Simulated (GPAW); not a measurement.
Set up this calculation in GPAW 26.7.0, as an ASE script.

```yaml
Task: single point
Functional: PBE
Potentials_or_basis: GPAW PAW data sets (gpaw-data 1.2.1)
Cutoff: 800 eV
Basis: pw
k_mesh: 8 × 8 × 7
Occupations: fermi-dirac, width 0.05 eV
Spin: collinear spin, ferromagnetic start
Starting_moments: "[3.0, 0.0, 0.0] μB"
Maxiter: 150
```

The system is ErSi2.

```
Er Si
1.0
     4.07007    0.00000    0.00000
    -2.03504    3.52478    0.00000
     0.00000    0.00000    3.86153
Er Si
1 2
Direct
  0.00000 0.00000 0.00000
  0.33333 0.66667 0.50000
  0.66667 0.33333 0.50000
```

The cell comes from a database or a generator and needn't be the stable form of this composition.

One way to write it, as run:

run.py

```python
from ase import Atoms
from ase.dft.bandgap import bandgap
from ase.io import write
from ase.units import GPa
from gpaw import GPAW, PW

atoms = Atoms(['Er', 'Si', 'Si'],
              cell=[[4.070070606, 0.0, 0.0],
                    [-2.035035303, 3.52478454, 0.0],
                    [0.0, 0.0, 3.8615268]],
              scaled_positions=[[0.0, 0.0, 0.0],
                                [0.3333333333, 0.6666666667, 0.5],
                                [0.6666666667, 0.3333333333, 0.5]],
              pbc=True)
atoms.set_initial_magnetic_moments([3.0, 0.0, 0.0])

calc = GPAW(mode=PW(800),
            xc='PBE',
            kpts={'size': (8, 8, 7), 'gamma': True},
            occupations={'name': 'fermi-dirac', 'width': 0.05},
            nbands=30,
            convergence={'density': 1e-05, 'energy': 1e-05},
            maxiter=150,
            txt='gpaw.txt')
atoms.calc = calc
energy = atoms.get_potential_energy()
forces = atoms.get_forces()
stress = atoms.get_stress()
calc.write('gs.gpw')
write('result.traj', atoms)
print(f'Energy: {energy:.6f} eV')
print('Forces (eV/A):')
print(forces.round(4))
print('Stress (GPa):', (stress / GPa).round(3))
print('Moments:', calc.get_magnetic_moments().round(3))
print('Fermi level:', round(calc.get_fermi_level(), 4), 'eV')
print(f'Gap: {bandgap(calc)[0]:.4f} eV, direct: {bandgap(calc, direct=True)[0]:.4f} eV')
```

Potentials or basis: GPAW PAW data sets (gpaw-data 1.2.1), pw.

Launch:

```sh
$ OMP_NUM_THREADS=1 python run.py
```

Results of the run:

```json
{
 "Pressure": "0.9 GPa",
 "Band gap on the k mesh": "none (metal or under the smearing width)",
 "Net moment": "2.16 μB per cell",
 "Site moments": "Er +2.35; Si -0.03 μB"
}
```

Caveat: one-centre terms of the f shell are cut off; the magnetic or orbital state may not be the lowest; spin-orbit coupling is left out, which moves the levels of the heavy elements; without U or exact exchange the f levels are misplaced, which can close gaps and shift moments and volumes.

Wall time 3.4 min on 1 thread of Arm Neoverse V2, with other jobs on the host, peak memory 0.33 GiB.
